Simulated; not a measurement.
# YbSn, space group P4/mmm: a band structure

Run with the Python package of the program (0.2.0).

The script reads `ybsn.xyz`:
```text
2
Lattice="3.50724963 0.0 0.0 0.0 3.50724963 0.0 0.0 0.0 4.4" Properties=species:S:1:pos:R:3 pbc="T T T"
Yb    1.75362482    1.75362482    2.20000000
Sn    0.00000000    0.00000000    0.00000000
```

The script, `ybsn_bands.py`:
```python
"""Bands of YbSn along a path through the zone."""

from pathlib import Path
import warnings

import dft
import numpy as np

warnings.simplefilter("ignore", dft.DeckWarning)

structure = dft.Crystal.from_extxyz("ybsn.xyz")

# high-symmetry points in fractions of the reciprocal vectors
path = [
    ("G", (0.0, 0.0, 0.0)),
    ("X", (0.0, 0.5, 0.0)),
    ("M", (0.5, 0.5, 0.0)),
    ("G", (0.0, 0.0, 0.0)),
    ("Z", (0.0, 0.0, 0.5)),
]
setup = structure.calculation()
setup = setup.functional("pbe")
setup = setup.kpoints(7, 7, 5, center="gamma")
setup = setup.occupations("methfessel_paxton", width=0.05)
setup = setup.band_structure([point for _, point in path], intervals=10)
setup = setup.density().potential()
setup = setup.electron_localization_function()
setup = setup.output_files(volumetric_format="npy")
result = setup.run(threads=1, pin="off")
r = result.report

print("%-22s %14.5f eV" % ("F = E - TS", r["free_energy_ev"]))
print("%-22s %14.5f eV" % ("E", r["internal_energy_ev"]))
print("%-22s %14.5f eV" % ("Harris-Foulkes", r["harris_foulkes_ev"]))
print("%-22s %14.5f eV" % ("Fermi level", r["fermi_energy_ev"]))

folder = Path(result.write_results("fields"))
for name in sorted(p.name for p in folder.glob("*.npy")):
    field = np.load(folder / name)
    print(f"{name:16s} {str(field.shape):16s} min {field.min():10.4f}  mean {field.mean():10.4f}  max {field.max():10.4f}")

bands = result.band_structure()
fermi = bands.fermi_energy_ev
for spin, channel in enumerate(bands.channels):
    print("channel", spin, "- levels within 4 eV of the Fermi level")
    for i, (label, _) in enumerate(path):
        levels = channel.eigenvalues_ev[i * 10] - fermi
        print(f"  {label:3s}", " ".join(f"{e:7.3f}" for e in levels if abs(e) < 4))
```

Running `python ybsn_bands.py` prints:
```text
F = E - TS               -19820.43696 eV
E                        -19820.43691 eV
Harris-Foulkes           -19820.43696 eV
Fermi level                  12.84587 eV
elf.npy          (24, 24, 30)     min     0.0008  mean     0.3076  max     0.8101
rho.npy          (24, 24, 30)     min     0.0597  mean     0.7021  max    41.1257
v_es.npy         (24, 24, 30)     min   -66.1391  mean     8.0447  max    76.3324
v_tot.npy        (24, 24, 30)     min   -93.0463  mean    -2.2640  max    29.2350
channel 0 - levels within 4 eV of the Fermi level
  G    -0.962  -0.592  -0.585  -0.553  -0.553  -0.531  -0.522  -0.522  -0.021   0.634   3.116   3.116
  X    -1.109  -0.613  -0.566  -0.553  -0.546  -0.497  -0.459  -0.457   1.108   2.188
  M    -2.172  -2.172  -0.718  -0.546  -0.546  -0.488  -0.444  -0.406  -0.406   0.176   1.913   1.913   2.494
  G    -0.962  -0.592  -0.585  -0.553  -0.553  -0.531  -0.522  -0.522  -0.021   0.634   3.116   3.116
  Z    -0.611  -0.544  -0.544  -0.534  -0.531  -0.471  -0.471   0.927   1.654   1.654   3.436
```

Notes:
- Total energies depend on the potentials; only differences at equal settings carry meaning. A total without «per atom» is that of the cell as typed.
- Semilocal functionals put the nearly full 4f shell of Yb too close to the Fermi level.
- The computed bands are complete only to about 2.6 eV above the Fermi level.
- For a metal this k-point mesh is coarse: on a finer one energies can move by several to tens of meV an atom and pressures by half a GPa or more, differences at one mesh by less.
- The zero of the levels is a convention of the potentials, so an absolute Fermi energy is no work function.
- Grid values close to the nuclei reflect the PAW or pseudopotential construction, not the all-electron fields.
- The structure is a deposited one; some such entries were measured under pressure or heat, so a shift against it needn't be the functional's error alone.
- Levels are Kohn-Sham eigenvalues on this mesh, without spin-orbit coupling.

(Lines on the test bed's own set-up are left out of the output.)

Cost: of two timed runs behind this (inputs of 2 atoms), the shorter needed 4 s of wall time and the longer 4.6 s, on one thread (processor not recorded). The program was a development build.
